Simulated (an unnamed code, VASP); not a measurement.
**Two plane-wave programs on TiS2**

```xyz
12
Lattice="0.0000 4.9153 4.9153 4.9153 0.0000 4.9153 4.9153 4.9153 0.0000" Properties=species:S:1:pos:R:3 pbc="T T T"
Ti    3.6865    3.6865    1.2288
Ti    3.6865    1.2288    3.6865
Ti    1.2288    3.6865    3.6865
Ti    1.2288    1.2288    1.2288
S     3.6622    3.6622    3.6622
S     8.6261    6.1199    6.1199
S     6.1199    6.1199    8.6261
S     6.1199    8.6261    6.1199
S     8.6261    8.6261    8.6261
S     3.6622    6.1684    6.1684
S     6.1684    3.6622    6.1684
S     6.1684    6.1684    3.6622
```

Measurements of this composition are mostly on another form, of space group No. 164.

Alike in both runs: functional PBE; k mesh 6 × 6 × 6; occupations gaussian, width 0.1 eV; no spin polarisation.

The unnamed code relaxed the structure, and its values are those at the end. VASP's run is a single point on that final structure, the one shown.

|  | VASP | unnamed code |
| --- | --- | --- |
| version | VASP 6.6.1 | unnamed code |
| potentials or method | VASP PAW PBE potentials, release 64 (Ti_sv, S) | scalar-relativistic, plane waves, PAW |
| plane-wave cutoff (eV) | 520 | 420 |
| valence electrons in the cell | 96 | 96 |

```csv
,VASP,unnamed code,unnamed code less VASP
gap on the k mesh at the Fermi level (eV),none,none,-
pressure (GPa),-0.1,0.0,+0.06
rms of the force components (eV/Å),0.004,0.002,-0.0022
```

A gap of «none» marks a metal or a gap that the smearing closes. With one functional, cell and mesh, what is left measures potentials, basis and numerics.

Run times:

|  | unnamed code | VASP |
| --- | --- | --- |
| wall time | 11 s | not given |
| run on | 8 threads | 1 core |
| processor | not recorded | Intel Xeon Platinum 8488C (Sapphire Rapids) |
| launch command | `dft run input.yaml --threads 8 --pin off --max-ram 22528MiB --backend cpu --events-out ev --progress --plain --runs-dir out` | `mpirun -np 1 vasp_std > vasp.out` |

Each run was timed once on a host shared with other jobs, which can slow it. The unnamed code's time covers its whole relaxation, of 4 steps. The unnamed code was a development build. These times show the scale of the cost.
